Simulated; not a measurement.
The system is ZrPbO3.

```
Pb Zr O
1.0
     4.20893    0.00000    0.00000
     0.00000    4.20893    0.00000
     0.00000    0.00000    4.20893
Pb Zr O
1 1 3
Direct
  0.50000 0.50000 0.50000
  0.00000 0.00000 0.00000
  0.00000 0.50000 0.00000
  0.00000 0.00000 0.50000
  0.50000 0.00000 0.00000
```

The cell is a database's computed one.

```yaml
Program: an electronic-structure code
Task: relaxation of cell and atoms
Functional: r2SCAN
Dispersion: D3(BJ)-ATM
Potentials_or_basis: built-in PAW
Cutoff: "500 eV (not typed: the program's choice for these potentials)"
k_mesh: 6 × 6 × 6
Occupations: fermi-dirac, width 0.05 eV
Spin: no spin polarisation
```

At the start: volume 14.91 Å³/atom.

Problem. Where does the relaxation end?

Solution. It ends after 5 steps and the volume is 14.31 Å³/atom (-4.0 %); space group Pm-3m (No. 221, to 0.05 Å).

Step by step:
```tsv
step	energy change (eV)	largest force (eV/Å)	volume (Å³)
1	0.0000	0.0000	74.56
2	-0.0469	0.0000	69.98
3	-0.0652	0.0000	71.65
4	-0.0653	0.0000	71.55
5	-0.0640	0.0000	71.55
```

Final structure:
```
Pb Zr O
1.0
     4.15140    0.00000    0.00000
     0.00000    4.15140    0.00000
     0.00000    0.00000    4.15140
Pb Zr O
1 1 3
Cartesian
  2.0757 2.0757 2.0757
  0.0000 0.0000 0.0000
  0.0000 2.0757 0.0000
  0.0000 0.0000 2.0757
  2.0757 0.0000 0.0000
```

Caveat: the plane-wave basis is chosen anew once the cell has moved, so the energies of steps on either side of that aren't comparable; the PAW data sets come from PBE, with cores solved anew for the run's functional, which leaves a small shift of forces and pressure.

Run time: the run behind this (5 atoms in its input) took 18 s of wall time on 2 threads of Arm Neoverse V1, with a peak memory of 0.52 GiB. The command was `dft run input.yaml --threads 2 --pin off --max-ram 5632MiB --backend cpu --events-out ev --progress --plain --runs-dir out`. The host was shared with other jobs. The program was a development build.
